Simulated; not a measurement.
# NbIr3, one cell by several methods

```yaml
crystal:
  lattice:
    - [3.89000, 0.00000, 0.00000]
    - [0.00000, 3.89000, 0.00000]
    - [0.00000, 0.00000, 3.81220]
  atoms:
    - { symbol: Nb, position: [0.00000, 0.00000, 0.00000] }
    - { symbol: Ir, position: [0.00000, 0.50000, 0.50000] }
    - { symbol: Ir, position: [0.50000, 0.00000, 0.50000] }
    - { symbol: Ir, position: [0.50000, 0.50000, 0.00000] }
```

Atoms are numbered in the order listed.

Conventional cell: a = 3.890 Å, b = 3.890 Å, c = 3.812 Å, α = 90.00°, β = 90.00°, γ = 90.00°. Nb (atom 1) is surrounded by 12 Ir at 2.72 to 2.75 Å. Ir (atom 2) has 4 Nb at 2.72 Å and 8 Ir at 2.72 to 2.75 Å as nearest neighbours. Around Ir (atom 4) lie 8 Ir at 2.72 Å and 4 Nb at 2.75 Å.

The geometry is COD entry 1538111, unchecked; take it as a test cell. The listed cell was then made from it by scaling, straining or moving an atom.

No spin–orbit coupling, which matters for the heavy atoms here.

Methods: DFT, LDA, PAW with the program's default frozen-core files, scalar-relativistic; DFT, LDA, all-electron PAW with datasets made for the crystal, scalar-relativistic; DFT, LDA, all-electron LAPW, scalar-relativistic.

For PAW: a Γ-centred 9×9×9 k mesh, Fermi–Dirac smearing of 0.03 eV, cutoff 420 eV, no spin polarisation; the PAW files were made with PBE, and the program remakes their frozen cores for this functional. The crystal-made all-electron datasets (AE datasets) take a cutoff of 280 eV at this cell. LAPW targets a basis error of 1 meV/atom. The runs share mesh, smearing and spin set-up. Plane-wave (PAW) pressures include the program's estimate of the Pulay term.

Stress and pressure are positive in compression.

No spin–orbit coupling: at heavy atoms the gradients can be off by tens of per cent for that reason.

In a metal, gradients converge slowly with the k mesh: the values move by tens of per cent from one mesh to another, at times in sign, so only the comparison on one mesh counts.

```
                                               quantity    PAW  AE datasets   LAPW
                                         pressure (GPa)  -0.70        -0.68  -0.68
                                        stress xx (GPa)  -2.96        -2.94  -2.94
                                        stress zz (GPa)   3.82         3.84   3.84
largest principal field gradient Vzz at Ir2 (10²¹ V/m²)   2.57         2.60      –
largest principal field gradient Vzz at Ir4 (10²¹ V/m²)  -1.46        -1.53      –
```

PAW's pressure differs from the LAPW value by -0.02 GPa. Datasets made for the crystal and LAPW share parts of one code, so their agreement isn't an independent check.

Time and hardware: 3 timed runs behind this (inputs of 4 atoms) took 12 s to 3.8 min of wall time each, on one thread of Arm Neoverse V2. Launch command: `dft run input.yaml --threads 1 --pin off --max-ram 4096MiB --backend cpu --events-out ev --progress --plain --runs-dir out`. The hosts were shared, and the program was a development build.
